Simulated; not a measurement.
A (100) slab of SrCd (Pm-3m (No. 221)), 5 planes, outer planes Cd (top) and Cd (bottom), with 5 atoms (Sr2Cd3) in a surface cell of A = 15.839 Å², as cut from the bulk:

```xyz
5
Lattice="3.9798 0.0000 0.0000 0.0000 3.9798 0.0000 0.0000 0.0000 22.9596" Properties=species:S:1:pos:R:3 pbc="T T T"
Cd    0.0000    0.0000    7.5000
Sr    1.9899    1.9899    9.4899
Cd    0.0000    0.0000   11.4798
Sr    1.9899    1.9899   13.4697
Cd    0.0000    0.0000   15.4596
```

Theory: DFT PBEsol, scalar-relativistic, plane waves, PAW. Settings: cutoff 420 eV, Γ-centred mesh 9×9×1 on the computed 5-atom cell, Gaussian smearing of 0.10 eV; no spin polarisation.

The relaxed slab holds 2 formula units of SrCd and 1 further Cd. Against those formula units in the bulk and the further Cd in its standard state it lies 1.602 eV higher. The formation energy of SrCd from the standard states is -0.640 eV a formula unit (uncorrected, no zero-point or thermal terms).

(1) Over what range can the chemical potential of Cd vary, and what is the surface energy at both ends?

(2) How does its energy depend on growth conditions?

Results:

(1) In contact with the bulk, μ(Cd) + μ(Sr) is fixed. With Δμ counted from the standard states, Δμ(Cd) ≤ 0 keeps elemental Cd from forming, and Δμ(Sr) ≤ 0 requires Δμ(Cd) ≥ ΔH = -0.640 eV. Other compounds of Cd and Sr can narrow this range. Then γ, the mean of both faces, = [1.602 eV − 1.00·Δμ(Cd)]/(2A). At the Cd-rich end (Δμ = 0): 1.602/(2 × 15.839) × 16.02 = 0.81 J/m². At the Cd-poor end: (1.602 + 0.640)/(2 × 15.839) × 16.02 = 1.13 J/m².

(2) It carries an excess of Cd, so its energy falls by 0.51 J/m² for each eV that μ(Cd) rises: Cd-rich conditions lower it; whether it appears depends on the other terminations.

Run times: 6 of the runs behind this needed 2 to 91 s of wall time each (median 11 s), on 1 to 4 threads of Arm Neoverse V1 (where recorded). Among them: PBEsol single point (2 runs, 2 to 5 atoms), 2 to 22 s each on one thread; PBEsol cell relaxation (2 atoms), 18 s on one thread; PBEsol relaxation (5 atoms), 91 s on one thread. Each time covers all that its run computed. Some hosts were shared, and the program was a development build.
